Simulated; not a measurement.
Crystal: GdNi.

```
Gd Ni
1.0
     1.88900   -5.18250    0.00000
     1.88900    5.18250    0.00000
     0.00000    0.00000    4.22100
Gd Ni
2 2
Direct
  0.14000 0.86000 0.75000
  0.86000 0.14000 0.25000
  0.42800 0.57200 0.75000
  0.57200 0.42800 0.25000
```

Base run:

* Program: an electronic-structure code
* Functional: PBEsol
* Potentials or basis: built-in PAW
* Cutoff: 420 eV (not typed: the program's choice for these potentials)
* k mesh: 8 × 8 × 6
* Occupations: fermi-dirac, width 0.05 eV
* Spin: no spin polarisation

Its results: band gap on the k mesh none (metal or under the smearing width); pressure -6.8 GPa; largest force 0.211 eV/Å.

Task: The run is repeated on the same cell with these changes: spin from no spin polarisation to collinear spin, ferrimagnetic start. What comes out?

Result: Band gap on the k mesh none (metal or under the smearing width); pressure -4.6 GPa; net moment 0.00 μB per cell; site moments Gd +6.96, -6.96; Ni -0.00, +0.00 μB; largest force 0.251 eV/Å.

Caveats: without U or exact exchange the f levels are misplaced, which can close gaps and shift moments and volumes; the PAW data sets come from PBE, with cores solved anew for the run's functional, which leaves a small shift of forces and pressure; spin-orbit coupling is left out, which moves the levels of the heavy elements (some runs).

Time and hardware: of two timed runs behind this (PBEsol single point; inputs of 4 atoms), the shorter needed 7.1 s of wall time and the longer 33 s, on 2 threads of Intel Xeon 6975P-C (Granite Rapids). Launch command: `dft run input.yaml --threads 2 --pin off --max-ram 5632MiB --backend cpu --events-out ev --progress --plain --runs-dir out`. The hosts were shared, so the times are rough. The program was a development build.
